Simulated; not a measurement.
**Relaxing HfPd**

All numbers below come from DFT PBE, scalar-relativistic, plane waves, PAW. Cutoff 420 eV, Γ-centred k mesh, Gaussian smearing, no spin polarisation in the final step.

This is the end of a relaxation of cell and atoms.

```
CELL_PARAMETERS angstrom
3.32974 0.00000 0.00000
0.00000 3.32974 0.00000
0.00000 0.00000 3.32974
ATOMIC_POSITIONS crystal
Hf 0.00000 0.00000 0.00000
Pd 0.50000 0.50000 0.50000
```

Energies over the elements count from the elements' standard structures at the same level, with no empirical corrections.

**Question.** What space group does it have?

**Answer.** Pm-3m (No. 221). Conventional cell: a = 3.330 Å. Hf is coordinated by 8 Pd at 2.88 Å and 6 Hf at 3.33 Å; Pd is coordinated by 8 Hf at 2.88 Å and 6 Pd at 3.33 Å.

**Question.** What is its formation energy per atom?

**Answer.** -0.60 eV/atom.

**Question.** Is it a metal?

**Answer.** Yes, bands cross the Fermi level on the 16×16×16 mesh.

The final run used a 16×16×16 mesh on its 2-atom cell and 0.10 eV smearing. For metals, differences of a few meV/atom aren't resolved. Spin–orbit coupling is left out.

Cost: 2 runs of about 0.39 core-minutes in all, on Intel Xeon 6975P-C (Granite Rapids) (shared hosts).